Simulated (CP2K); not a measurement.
**CsAu under changes of volume**

One of the cells (38.600 Å³/atom); the others are scaled copies at fixed shape and fractional positions:

```xyz
2
Lattice="4.2580 0.0000 0.0000 0.0000 4.2580 0.0000 0.0000 0.0000 4.2580" Properties=species:S:1:pos:R:3 pbc="T T T"
Au    0.0000    0.0000    0.0000
Cs    2.1290    2.1290    2.1290
```

* Program: CP2K 2026.2
* Functional: LDA
* Potentials or basis: GTH_POTENTIALS Au GTH-PADE-q11, Cs GTH-PADE-q9; TZVP-MOLOPT-PBE-GTH basis
* Density cutoff: 6803 eV
* k mesh: 6 × 6 × 6
* Occupations: fermi-dirac, width 0.0259 eV
* Spin: no spin polarisation

```tsv
volume (Å³/atom)	energy over the lowest point (meV/atom)	pressure (GPa)	gap on the mesh (eV)
36.284	0.00	-1.0	0.72
37.056	5.58	-1.3	0.75
37.828	12.45	-1.5	0.78
38.600	?	?	?
39.372	29.33	-1.9	0.84
40.144	39.06	-2.1	0.87
40.916	49.50	-2.2	0.90
```

What does the run at 38.600 Å³/atom give?

Energy over the lowest point 20.42 meV/atom; pressure -1.8 GPa; gap on the mesh 0.81 eV.

Worked out: A Birch-Murnaghan fit of order 3 (a polynomial in V^(-2/3)) to the other rows has no minimum within the range. It gives 20.41 meV/atom at 38.600 Å³/atom, against the run's 20.42, and -dE/dV = -1.8 GPa, against -1.8. A straight line through the other rows of the gap, of slope 1.5 eV per unit of ln V, gives 0.81 eV, against the run's 0.81.

Energies are extrapolated to zero smearing.

Caveats: with these potentials and basis sets, volumes of gold and of layered tellurides can stand 1.5 % and more from those of plane-wave programs; spin-orbit coupling is left out, which moves the levels of the heavy elements; the basis of atomic orbitals isn't converged, which shifts pressures, moduli and gaps.

A mesh can miss the band edges.

Time and hardware: 7 timed runs behind this (LDA single point; inputs of 2 atoms) needed 19 to 35 s of wall time each (median 23 s), on one thread of Arm Neoverse V2. Launch command: `OMP_NUM_THREADS=1 cp2k.psmp -i csau_eos.inp -o csau_eos.out`. The hosts were shared, so the times are rough.
